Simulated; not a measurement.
**Which start gave this state of ThMn$_{2}$Si$_{2}$?**

The cell (5 atoms) is ThMn$_{2}$Si$_{2}$ as an experimental structure (space group I4/mmm). Sizeable forces remain on the atoms, so the positions aren't those of the computed minimum. The computed pressure is over 10 GPa in size, so the cell is far from the computed equilibrium volume (the chosen U may not suit it). Source: COD entry 2310520, which need not be the ambient phase.

```
Th Si Mn
1.0
    -2.01050    2.01050    5.24650
     2.01050   -2.01050    5.24650
     2.01050    2.01050   -5.24650
Th Si Mn
1 2 2
Direct
  0.00000 0.00000 0.00000
  0.38600 0.38600 0.00000
  0.61400 0.61400 0.00000
  0.75000 0.25000 0.50000
  0.25000 0.75000 0.50000
```

Numbers behind element symbols give the atom's place in this list.

Level of theory: development build ahead of 0.2.0, DFT, PBE+U, PAW, plane waves, scalar-relativistic.

```yaml
hubbard_term_dudarev_form: U − J = 3.9 eV on Mn d, on Löwdin-orthonormalised all-electron atomic orbitals
plane_wave_cutoff: 420 eV
k_point_mesh: 6×6×8 (Γ-centred)
occupations: Fermi–Dirac smearing, 0.05 eV
```

Site moments are integrals over atomic spheres and don't add up to the total.

A static U favours moments and orbital order; the result depends on U and need not be the measured state. The U is a test value, not one fitted to this metal, and a U on a metal's d shells tends to overstate moments.

The mesh is too coarse to rank close states of a metal with certainty: differences of some tens of meV/atom may change, at times in sign. The mesh has less symmetry than the lattice, which lowers the symmetry of the run.

Plain SCF: the run stops at the first self-consistent solution. Ends within 0.2 meV/atom and 0.1 μB count as one state.

One run gave this history:

| iteration | Harris–Foulkes energy + 22297 (eV) | largest residual (eV) | M (μB) | absolute moment (μB) |
| --- | --- | --- | --- | --- |
| 1 | 0.3524 | 8.36e+00 | 0.74 | 0.81 |
| 2 | 0.5973 | 2.34e+00 | 1.48 | 1.58 |
| 3 | 0.6257 | 2.06e+00 | 2.54 | 2.69 |
| 4 | 0.3388 | 5.87e-01 | 3.50 | 3.73 |
| 5 | -0.2319 | 1.93e-01 | 3.90 | 4.32 |
| 6 | -0.8611 | 1.24e-01 | 4.19 | 4.80 |
| 7 | -1.3765 | 7.01e-02 | 4.40 | 5.16 |
| 9 | -2.7631 | 5.75e-01 | 5.63 | 6.62 |
| 11 | -3.8056 | 3.38e-01 | 7.03 | 8.08 |
| 12 | -3.9615 | 1.98e-01 | 7.34 | 8.41 |
| 14 | -3.8842 | 1.06e-01 | 7.12 | 8.26 |
| 16 | -4.0064 | 2.82e-03 | 7.36 | 8.53 |
| 17 | -4.0123 | 1.25e-04 | 7.42 | 8.58 |
| 19 | -4.0130 | 1.90e-05 | 7.45 | 8.59 |
| 20 | -4.0131 | 2.01e-06 | 7.45 | 8.60 |
| 22 | -4.0131 | 2.39e-08 | 7.46 | 8.60 |

It ended ferromagnetic, site moments Mn4 3.74, Mn5 3.74 μB, total 7.45 μB per cell, no gap on the k-mesh.

**Question.** These set-ups ended in different states. Which one gave the run above?
A. a moment on one site alone, plain SCF [Mn4 4.50 μB]
B. usual moments times 0.5, signs +-, plain SCF [Mn4 2.25, Mn5 -2.25 μB]
C. parallel moments scaled by 0.03, plain SCF [Mn4 0.14, Mn5 0.14 μB]

**Answer.** C. The others ended as follows, with energies against this run: “usual moments times 0.5, signs +-, plain SCF” antiferromagnetic, -2.3 meV/atom; “a moment on one site alone, plain SCF” magnetic with very unequal moments on like atoms, +188 meV/atom.

Timing: 3 timed runs behind this (inputs of 5 atoms) needed 49 s to 1.8 min of wall time each, on 2 threads of Arm Neoverse V1. Launch command: `dft run input.yaml --threads 2 --pin off --max-ram 5120MiB --backend cpu --events-out ev --progress --plain --runs-dir out`. The hosts were shared, so the times are rough.
